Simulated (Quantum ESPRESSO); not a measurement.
## CuI under changes of volume

One of the cells (23.445 Å³/atom); the others are scaled copies at fixed shape and fractional positions:

```xyz
2
Lattice="0.0000 2.8621 2.8621 2.8621 0.0000 2.8621 2.8621 2.8621 0.0000" Properties=species:S:1:pos:R:3 pbc="T T T"
I     2.8621    2.8621    2.8621
Cu    0.0000    0.0000    0.0000
```

Measurements of this composition are mostly on another form, of space group No. 216.

| Item | Value |
| --- | --- |
| Program | Quantum ESPRESSO 7.5 |
| Functional | PBE |
| Potentials or basis | SSSP 1.3 efficiency PBE |
| Cutoff | 748 eV |
| Density cutoff | 5987 eV |
| k mesh | 8 × 8 × 8 |
| Occupations | fermi-dirac, width 0.05 eV |
| Spin | no spin polarisation |

| volume (Å³/atom) | energy over the lowest point (meV/atom) | pressure (GPa) |
| --- | --- | --- |
| 22.038 | 17.38 | 3.6 |
| 22.507 | 8.20 | 2.3 |
| 22.976 | 2.53 | 1.2 |
| 23.445 | 0.00 | 0.2 |
| 23.914 | 0.21 | -0.7 |
| 24.383 | 2.90 | -1.5 |
| 24.852 | ? | ? |

Q: What does the run at 24.852 Å³/atom give?

A: Energy over the lowest point 7.81 meV/atom; pressure -2.2 GPa.

Worked out: A Birch-Murnaghan fit of order 3 (a polynomial in V^(-2/3)) to the other rows has its minimum at 23.64 Å³/atom with B0 = V·E''(V) = 45 GPa and B' = 5.0. It gives 7.76 meV/atom at 24.852 Å³/atom, against the run's 7.81, and -dE/dV = -2.0 GPa, against -2.2.

Energies are extrapolated to zero smearing.

Caveats: the run has no spin polarisation.

Time and hardware: 7 timed runs behind this (PBE single point; inputs of 2 atoms) needed 19 to 23 s of wall time each (median 20 s), on one thread of Arm Neoverse V2. Launch command: `OMP_NUM_THREADS=1 pw.x -in pw.in > pw.out`. The hosts were shared with other jobs.
